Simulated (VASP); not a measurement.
Input of a VASP 6.6.1 run:

INCAR

```
SYSTEM = Sn8Ir7
PREC = Accurate
ENCUT = 520
EDIFF = 1E-6
ISMEAR = 1
SIGMA = 0.15
LREAL = Auto
LASPH = .TRUE.
NELM = 80
ALGO = Fast
ISIF = 2
LWAVE = .FALSE.
LCHARG = .TRUE.
GGA = PE
LELF = .TRUE.
LVHAR = .TRUE.
NBANDS = 100
```

KPOINTS

```
Automatic mesh
0
G
  2 2 3
  0 0 0
```

The input POSCAR:

```
Sn8Ir7
1.0
    7.9909565000     -0.0000000100      0.0000000000
   -3.9954782400      6.9203691000      0.0000000000
    0.0000000000      0.0000000000      5.5776073200
Sn Ir
8 7
Direct
    0.1666835506      0.3331180705      0.2506262847
    0.3451083987      0.1547014311      0.7504217776
    0.1334005785      0.8164830401      0.2502583850
    0.3450916101      0.6899306864      0.7510430118
    0.6833372646      0.3664238092      0.2509070502
    0.8098535029      0.1547096683      0.7501501558
    0.6833301508      0.8164761048      0.2504547057
    0.8333524938      0.6664510146      0.7506069825
    0.0027538680      0.0053971110     -0.0069710895
    0.0027966601      0.0052111382      0.5078930512
    0.0025614672      0.4968012472     -0.0068337547
    0.0029980490      0.4972611938      0.5080147880
    0.5000264202     -0.0002001331      0.2505423777
    0.4945270339      0.4968852030     -0.0067779960
    0.4944775992      0.4971737714      0.5080753874
```

Potentials or basis: VASP PAW PBE potentials, release 64 (Sn_d, Ir).

Launch:

```bash
$ cat potpaw_PBE.64/Sn_d/POTCAR potpaw_PBE.64/Ir/POTCAR > POTCAR
$ mpirun -np 1 vasp_std > vasp.out
```

(1) What does it give for the pressure?

(2) Estimate the band gap on the k mesh.

(3) Predict the largest force.

## Answers

(1) 5.2 GPa.

(2) none (metal or under the smearing width).

(3) 0.020 eV/Å.

Caveat: the k mesh is coarse (spacing up to 0.45 Å⁻¹), so the values aren't converged.

Cost: the PBE single point behind this (15 atoms in its input) took 21 min (wall time) on one MPI rank of Intel Xeon Platinum 8375C (Ice Lake). The host was shared with other jobs, which can slow a run.
